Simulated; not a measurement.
MnS:

```
CELL_PARAMETERS angstrom
0.00000 2.47346 2.47346
2.47346 0.00000 2.47346
2.47346 2.47346 0.00000
ATOMIC_POSITIONS crystal
Mn 0.00000 0.00000 0.00000
S 0.75000 0.75000 0.75000
```

The cell is a database's computed one.

```yaml
Program: an electronic-structure code
Task: relaxation of cell and atoms
Functional: r2SCAN
Dispersion: D4
Potentials_or_basis: built-in PAW
Cutoff: "500 eV (not typed: the program's choice for these potentials)"
k_mesh: 9 × 9 × 9
Occupations: fermi-dirac, width 0.05 eV
Spin: collinear spin, ferromagnetic start
Starting_moments: "[4.0, 0.0] μB"
```

At the start: volume 15.13 Å³/atom.

**Question.** Where does the relaxation end?

**Answer.** It ends after 7 steps and the volume is 22.25 Å³/atom (+47.0 %); space group F-43m (No. 216, to 0.05 Å); moment 5.00 μB per cell.

The path:
```csv
step,energy change (eV),largest force (eV/Å),volume (Å³)
1,0.0000,0.0000,30.27
2,-0.7140,0.0000,34.73
3,-1.1746,0.0000,39.81
4,-1.2930,0.0000,45.51
5,-1.2978,0.0000,44.63
6,-1.2980,0.0000,44.50
7,-1.3059,0.0000,44.50
```

Final structure:
```cif
data_structure
_symmetry_space_group_name_H-M 'P 1'
_symmetry_Int_Tables_number 1
_cell_length_a 3.9778
_cell_length_b 3.9778
_cell_length_c 3.9778
_cell_angle_alpha 60.000
_cell_angle_beta 60.000
_cell_angle_gamma 60.000
_cell_volume 44.50
loop_
_atom_site_label
_atom_site_type_symbol
_atom_site_fract_x
_atom_site_fract_y
_atom_site_fract_z
_atom_site_occupancy
Mn1 Mn 0.00000 0.00000 0.00000 1
S1 S 0.75000 0.75000 0.75000 1
```

Caveat: the magnetic or orbital state may not be the lowest; the volume moved by over 15 %; the plane-wave basis is chosen anew once the cell has moved, so the energies of steps on either side of that aren't comparable; a cell with one magnetic atom can't hold antiferromagnetic order, which such compounds often take; the PAW data sets come from PBE, with cores solved anew for the run's functional, which leaves a small shift of forces and pressure.

Timing: the r2SCAN+D4 cell relaxation behind this (2 atoms in its input) needed 73 s (wall time) on 2 threads of Intel Xeon Platinum 8259CL (Skylake/Cascade Lake), with a peak memory of 0.58 GiB. Launch command: `dft run input.yaml --threads 2 --pin off --max-ram 5632MiB --backend cpu --events-out ev --progress --plain --runs-dir out`. The host was shared, and the program was a development build.
